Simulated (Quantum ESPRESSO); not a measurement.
Mn3Si:

```
Mn Si
1.0
     0.00000    2.86100    2.86100
     2.86100    0.00000    2.86100
     2.86100    2.86100    0.00000
Mn Si
3 1
Direct
  0.75000 0.75000 0.75000
  0.25000 0.25000 0.25000
  0.50000 0.50000 0.50000
  0.00000 0.00000 0.00000
```

Base run:

* Program: Quantum ESPRESSO 7.5
* Functional: PBEsol
* Potentials or basis: GBRV 1.5 PBEsol
* Cutoff: 612 eV
* Density cutoff: 4898 eV
* k mesh: 7 × 7 × 7
* Occupations: fermi-dirac, width 0.05 eV
* Spin: collinear spin, ferromagnetic start
* Starting moments: [4.0, 4.0, 4.0, 0.0] μB
* Hubbard terms: Mn d U = 5 eV

Its results: band gap on the k mesh none (metal or under the smearing width); pressure 41.7 GPa; net moment 11.02 μB per cell; site moments Mn +3.49, +3.90; Si -0.21 μB.

**Question.** The run is repeated on the same cell with these changes: hubbard terms from Mn d U = 5 eV to Mn d U = 6 eV. What comes out?

**Answer.** Band gap on the k mesh none (metal or under the smearing width); pressure 49.8 GPa; net moment 11.50 μB per cell; site moments Mn +3.63, +4.04; Si -0.19 μB.

Caveats: the pressure on the cell as given is tens of GPa; the U is typed as a test and isn't derived for this compound.

Not every run made on this cell is shown here.

Two timed runs behind this (inputs of 4 atoms) took 1.9 min of wall time each, on 2 MPI ranks of Arm Neoverse V2. The hosts were shared, so the times are rough.
